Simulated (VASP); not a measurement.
Crystal: La3InN.

```
La In N
1.0
     5.12750    0.00000    0.00000
     0.00000    5.12750    0.00000
     0.00000    0.00000    5.12750
La In N
3 1 1
Direct
  0.50000 0.00000 0.50000
  0.00000 0.50000 0.50000
  0.50000 0.50000 0.00000
  0.00000 0.00000 0.00000
  0.50000 0.50000 0.50000
```

| Item | Value |
| --- | --- |
| Program | VASP 6.6.1 |
| Task | single point |
| Functional | PBE |
| Potentials or basis | VASP PAW PBE potentials, release 64 (La, In_d, N) |
| Cutoff | 520 eV |
| k mesh | 5 × 5 × 5 |
| Occupations | fermi-dirac, width 0.05 eV |
| Spin | no spin polarisation |

On this cell: pressure 0.5 GPa; largest force zero by symmetry; band gap on the k mesh none (metal or under the smearing width).

The same run follows on a disturbed copy (atoms moved at random, drawn with an rms of 0.05 Å):

```
CELL_PARAMETERS angstrom
5.12750 0.00000 0.00000
0.00000 5.12750 0.00000
0.00000 0.00000 5.12750
ATOMIC_POSITIONS crystal
La 0.50140 0.99756 0.49944
La 0.00307 0.49908 0.49588
La 0.49983 0.50168 0.00382
In 0.00469 0.00669 0.00393
N 0.50152 0.49729 0.49825
```

What changes?

The energy (extrapolated to zero smearing) moves by +1.6 meV/atom; pressure 0.6 GPa; largest force 0.209 eV/Å; band gap on the k mesh none (metal or under the smearing width).

Forces on the atoms (eV/Å):
```
La   0.041  0.089  0.078
La  -0.068 -0.006  0.135
La   0.065 -0.048 -0.193
In  -0.044 -0.091 -0.063
N    0.005  0.056  0.044
```

Of two timed runs behind this (PBE single point; inputs of 5 atoms), the shorter needed 48 s of wall time and the longer 4.8 min, on one MPI rank of AMD EPYC 9R45 (Zen 5). Launch command: `mpirun -np 1 vasp_std > vasp.out`. The hosts were shared with other jobs.
